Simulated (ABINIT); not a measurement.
The system is ZrO2.

```
Zr O
1.0
     0.00000    2.54507    2.54507
     2.54507    0.00000    2.54507
     2.54507    2.54507    0.00000
Zr O
1 2
Cartesian
  0.0000 0.0000 0.0000
  3.8176 3.8176 3.8176
  1.2725 1.2725 1.2725
```

Measurements of this composition are mostly on another form, of space group No. 14.

Program: ABINIT 10.8.3 (patched build). Alike in all runs: no spin polarisation; cell as given; smearing fermi-dirac 0.05 eV.

Task: Order these runs on this cell by their band gap on the k mesh, lowest first.
A. level PBE; potentials or basis JTH PAW PBE v2.0; k mesh 9 × 9 × 9; cutoff (eV) 626; fine-grid cutoff 1224.51 eV; mesh quality not flagged
B. level PBE0; potentials or basis SPMS NC PBE v1.0; k mesh 3 × 3 × 3; cutoff (eV) 952; share of exact exchange 0.35; most SCF steps 60; mesh quality coarse
C. level r2SCAN; potentials or basis JTH PAW PBE v2.0; k mesh 9 × 9 × 9; cutoff (eV) 762; fine-grid cutoff 1360.57 eV; mesh quality not flagged
D. level PBE0; potentials or basis SPMS NC PBE v1.0; k mesh 3 × 3 × 3; cutoff (eV) 952; share of exact exchange 0.25; most SCF steps 60; mesh quality coarse
E. level PBE0; potentials or basis SPMS NC PBE v1.0; k mesh 3 × 3 × 3; cutoff (eV) 952; share of exact exchange 0.05; most SCF steps 60; mesh quality coarse

Result: A (3.40 eV), C (3.93 eV), E (4.36 eV), D (6.33 eV), B (7.35 eV).

Caveats: some runs use coarse meshes; exact exchange is summed on a coarse mesh, which widens gaps by tenths of an eV (some runs).

A k mesh can miss the band edges.

Wall time of the runs with 3 atoms in the input: PBE band structure, 51 s on one thread of Arm Neoverse V2; r2SCAN band structure, 4.7 min on one thread of Arm Neoverse V2; PBE0 single point (3 runs), 3.2 to 5.5 min each on 4 MPI ranks of Arm Neoverse V1. Launch command of the longest: `mpirun --bind-to none -np 4 abinit run.abi > log 2>&1`. Each time covers all that its run computed. The hosts were shared, so the times are rough.
